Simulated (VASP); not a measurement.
AgPd:

```
Ag Pd
1.0
     1.41194    0.81519    4.63436
    -1.41194    0.81519    4.63436
     0.00000   -1.63037    4.63436
Ag Pd
1 1
Direct
  0.00000 0.00000 0.00000
  0.50000 0.50000 0.50000
```

The cell comes from a database or a generator and needn't be the stable form of this composition.

* Program: VASP 6.6.1
* Task: single point
* Functional: PBE
* Potentials or basis: VASP PAW PBE potentials, release 64 (Ag, Pd)
* Cutoff: 520 eV
* k mesh: 11 × 11 × 11
* Occupations: fermi-dirac, width 0.05 eV
* Spin: no spin polarisation

On this cell: pressure 3.2 GPa; largest force under 0.003 eV/Å; band gap on the k mesh none (metal or under the smearing width).

The same run follows on a disturbed copy (atoms moved at random, drawn with an rms of 0.05 Å):

```
CELL_PARAMETERS angstrom
1.41194 0.81519 4.63436
-1.41194 0.81519 4.63436
0.00000 -1.63037 4.63436
ATOMIC_POSITIONS crystal
Ag 0.00130 0.99535 0.00150
Pd 0.49354 0.53269 0.46623
```

Question: What changes?

Answer: The energy (extrapolated to zero smearing) moves by +5.5 meV/atom; pressure 3.4 GPa; largest force 0.269 eV/Å; band gap on the k mesh none (metal or under the smearing width).

Forces in eV/Å, atoms in the order of the input:
```
Ag  -0.098  0.123 -0.218
Pd   0.098 -0.123  0.218
```

Stress tensor (GPa, compression positive):
```
 3.42 -0.04  0.31
-0.04  3.24 -0.07
 0.31 -0.07  3.61
```

Of two timed runs behind this (PBE single point; inputs of 2 atoms), the shorter took 2.6 min of wall time and the longer 11 min, on one MPI rank of Intel Xeon Platinum 8488C (Sapphire Rapids). Launch command: `mpirun -np 1 vasp_std > vasp.out`. The hosts were shared with other jobs.
